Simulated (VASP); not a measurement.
The system is B5W2.

```
W B
1.0
     1.50550    0.86920    6.97667
    -1.50550    0.86920    6.97667
     0.00000   -1.73840    6.97667
W B
2 5
Cartesian
  0.0000 0.0000 19.3603
  0.0000 0.0000 1.5698
  0.0000 0.0000 10.4650
  0.0000 0.0000 13.9603
  0.0000 0.0000 6.9697
  0.0000 0.0000 17.0370
  0.0000 0.0000 3.8930
```

```yaml
Program: VASP 6.6.1
Task: relaxation of cell and atoms
Functional: PBE
Potentials_or_basis: VASP PAW PBE potentials, release 64 (W_sv, B)
Cutoff: 900 eV
k_mesh: 7 × 7 × 7
Occupations: fermi-dirac, width 0.05 eV
Spin: no spin polarisation
```

At the start: pressure 28.7 GPa; volume 7.83 Å³/atom.

Question: How do energy, volume and symmetry change on relaxing?

Answer: Over 10 steps the energy falls by 58.3 meV/atom and the volume is 8.45 Å³/atom (+8.0 %); space group R-3m (No. 166, to 0.05 Å).

The path:
```csv
step,energy change (eV),largest force (eV/Å),pressure (GPa),volume (Å³)
1,0.0000,0.4856,28.66,54.78
2,0.3474,0.1700,-29.30,66.64
3,-0.3900,0.3031,-1.27,59.43
4,-0.3903,0.3067,-0.55,59.30
5,-0.3902,0.3091,-0.06,59.21
6,-0.4033,0.1792,0.38,59.13
7,-0.4055,0.0956,0.73,59.07
8,-0.4070,0.0373,-0.90,59.38
9,-0.4071,0.0444,-0.63,59.32
10,-0.4078,0.0192,0.14,59.18
```

Final structure:
```
CELL_PARAMETERS angstrom
1.54848 0.89402 7.12462
-1.54848 0.89402 7.12462
0.00000 -1.78803 7.12462
ATOMIC_POSITIONS crystal
W 0.92361 0.92361 0.92361
W 0.07639 0.07639 0.07639
B 0.50000 0.50000 0.50000
B 0.66898 0.66898 0.66898
B 0.33102 0.33102 0.33102
B 0.81477 0.81477 0.81477
B 0.18523 0.18523 0.18523
```

Run time: the PBE cell relaxation behind this (7 atoms in its input) took 42 min of wall time on one MPI rank of AMD EPYC 9R45 (Zen 5). Command: `mpirun -np 1 vasp_std > vasp.out`. The host was shared with other jobs.
